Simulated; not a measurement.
## YbZn: one input, then a changed one

The cell is COD entry 1523386, as deposited and not checked against the literature; nothing was relaxed. The listed cell was then made from it by scaling, straining or moving an atom.

First run: DFT, PBE, all-electron PAW with datasets made for the crystal, scalar-relativistic.

Command: `dft run input.yaml --threads 1 --pin off --max-ram 3072MiB --backend cpu --events-out ev --progress --plain --runs-dir out` The run took 17 s on 1 thread of Arm Neoverse V1 (shared host).

```yaml
crystal:
  lattice:
    - [3.7001749326, 0.0, 0.0]
    - [0.0, 3.7001749326, 0.0]
    - [0.0, 0.0, 3.7001749326]
  atoms:
    - { symbol: Yb, position: [0.0, 0.0, 0.0] }
    - { symbol: Zn, position: [0.5, 0.5, 0.5] }
kpoints:
  mp_grid: { grid: [11, 11, 11] }
scf:
  occupations: { method: fermi_dirac, width: 0.05 }
hamiltonian:
  xc: pbe
  pseudopotentials: { kind: all_electron, datasets: crystal }
output:
  forces: true
  stress: true
  eigenvalues: true
  efg: { contact_densities: true }
```

Result: converged; pressure -3.11 GPa; no gap on the k mesh; 18 SCF iterations.

Semilocal functionals without a Hubbard term describe localised f shells poorly; where the shell is localised, the real material differs.

Spin–orbit coupling is left out, though it moves levels of the heavy atoms by tenths of an eV or more.

The input is then changed:

```diff
@@ -14,4 +14,5 @@
   xc: pbe
   pseudopotentials: { kind: all_electron, datasets: crystal }
+  hubbard: { sites: [{ species: Yb, l: f, u_eff: 1.0 }], double_counting: amf }
 output:
   forces: true
@@ -19,3 +20,6 @@
   eigenvalues: true
   efg: { contact_densities: true }
+accuracy: high
+magnetization:
+  spin_polarized: true
```

(1) Predict the outcome of the changed run.

Answers

(1) It was refused before any iteration. The program says:
```
Error: hamiltonian.pseudopotentials.datasets: crystal, beside a feature not held to (accuracy, as the run sets its own cutoffs) — the datasets of this kind: all_electron run are made for its crystal, and no such run has been held to what stands beside, or a reason given rules it out; change each as told or leave it out, or set another kind (and leave the keys of all_electron out)
```
